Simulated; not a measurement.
Crystal: WO3.

```
CELL_PARAMETERS angstrom
7.29800 0.00000 0.00000
-3.64900 6.32025 0.00000
0.00000 0.00000 3.89900
ATOMIC_POSITIONS crystal
W 0.00000 0.50000 0.00000
W 0.50000 0.50000 0.00000
W 0.50000 0.00000 0.00000
O 0.42400 0.21200 0.00000
O 0.21200 0.78800 0.00000
O 0.78800 0.57600 0.00000
O 0.57600 0.78800 0.00000
O 0.78800 0.21200 0.00000
O 0.21200 0.42400 0.00000
O 0.00000 0.50000 0.50000
O 0.50000 0.50000 0.50000
O 0.50000 0.00000 0.50000
```

| Item | Value |
| --- | --- |
| Program | unnamed code |
| Task | relaxation of cell and atoms |
| Functional | PBEsol |
| Potentials or basis | built-in PAW |
| Cutoff | 420 eV (not typed: the program's choice for these potentials) |
| k mesh | 3 × 3 × 5 |
| Occupations | fermi-dirac, width 0.05 eV |
| Spin | no spin polarisation |
| Hubbard terms | W d U = 4 eV |

At the start: volume 14.99 Å³/atom.

**Question.** Where does the relaxation end?

**Answer.** It ends after 7 steps; space group P6/mmm (No. 191, to 0.05 Å).

Step by step:
```tsv
step	energy change (eV)	largest force (eV/Å)	volume (Å³)
1	0.0000	0.1052	179.84
2	-0.2692	0.0574	179.69
3	-0.2699	0.0037	179.77
4	-0.2700	0.0000	179.75
5	-0.2740	0.0001	179.75
6	-0.2739	0.0002	179.79
7	-0.2739	0.0002	179.79
```

Final structure:
```cif
data_structure
_symmetry_space_group_name_H-M 'P 1'
_symmetry_Int_Tables_number 1
_cell_length_a 7.3909
_cell_length_b 7.3909
_cell_length_c 3.8006
_cell_angle_alpha 90.000
_cell_angle_beta 90.000
_cell_angle_gamma 120.000
_cell_volume 179.79
loop_
_atom_site_label
_atom_site_type_symbol
_atom_site_fract_x
_atom_site_fract_y
_atom_site_fract_z
_atom_site_occupancy
W1 W 0.00000 0.50000 0.00000 1
W2 W 0.50000 0.50000 0.00000 1
W3 W 0.50000 0.00000 0.00000 1
O1 O 0.42886 0.21443 0.00000 1
O2 O 0.21443 0.78557 0.00000 1
O3 O 0.78557 0.57114 0.00000 1
O4 O 0.57114 0.78557 0.00000 1
O5 O 0.78557 0.21443 0.00000 1
O6 O 0.21443 0.42886 0.00000 1
O7 O 0.00000 0.50000 0.50000 1
O8 O 0.50000 0.50000 0.50000 1
O9 O 0.50000 0.00000 0.50000 1
```

Caveat: the plane-wave basis is chosen anew once the cell has moved, so the energies of steps on either side of that aren't comparable; the pressure holds a Pulay correction of +0.6 GPa for the finite cutoff; the PAW data sets come from PBE, with cores solved anew for the run's functional, which leaves a small shift of forces and pressure.

A run of the PBEsol+U cell relaxation behind this (12 atoms in its input) took 18 s (wall time) on 4 threads of Arm Neoverse V1, with a peak memory of 0.62 GiB. Command: `dft run input.yaml --threads 4 --pin off --max-ram 11264MiB --backend cpu --events-out ev --progress --plain --runs-dir out`. The host was shared, so the time is rough. The program was a development build.
